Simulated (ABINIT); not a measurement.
Wanted: the native input for an ABINIT 10.8.3 (patched build) run.

| Property | Result |
| --- | --- |
| Task | single point |
| Functional | PBE |
| Potentials or basis | PseudoDojo NC SR PBE v0.4.1 standard |
| Cutoff | 1088 eV |
| k mesh | 6 × 6 × 6 |
| Occupations | fermi-dirac, width 0.05 eV |
| Spin | no spin polarisation |

The system is HgSe.

```
CELL_PARAMETERS angstrom
0.00000 2.90461 2.90461
2.90461 0.00000 2.90461
2.90461 2.90461 0.00000
ATOMIC_POSITIONS crystal
Hg 0.00000 0.00000 0.00000
Se 0.50000 0.50000 0.50000
```

Measurements of this composition are mostly on another form, of space group No. 216.

The input as run:

run.abi

```
# Pseudopotentials
pp_dirpath "./"
pseudos "Hg.upf, Se.upf"

# Structure
acell 3*1.0
rprim
     0.0000000000     5.4889211783     5.4889211783
     5.4889211783     0.0000000000     5.4889211783
     5.4889211783     5.4889211783     0.0000000000
ntypat 2
znucl 80 34
natom 2
typat 1 2
xred
     0.0000000000     0.0000000000     0.0000000000
     0.5000000000     0.5000000000     0.5000000000

# Plane-wave basis
ecut 40.0

# k points
kptopt 1
ngkpt 6 6 6
nshiftk 1
shiftk 0.0 0.0 0.0

# Exchange and correlation
ixc 11

# Bands and occupations
nband 22
occopt 3
tsmear 0.00183747

# SCF cycle
nstep 100
tolvrs 1.0e-10

# Output
iomode 3
prtwf 0
prtden 0
prteig 0
prtebands 0
enunit 1
```

Potentials or basis: PseudoDojo NC SR PBE v0.4.1 standard.

Command:

```console
$ mpirun --bind-to none -np 4 abinit run.abi > log 2>&1
```

It gave:

```
Pressure                                              : -0.8 GPa
Band gap on the k mesh                                : none (metal or under the smearing width)
Valence electrons inside the program's atomic spheres : Hg 16.46; Se 13.12
```

Wall time 15 s on 4 MPI ranks on Arm Neoverse V2, with other jobs on the host, peak memory 0.36 GiB a rank.
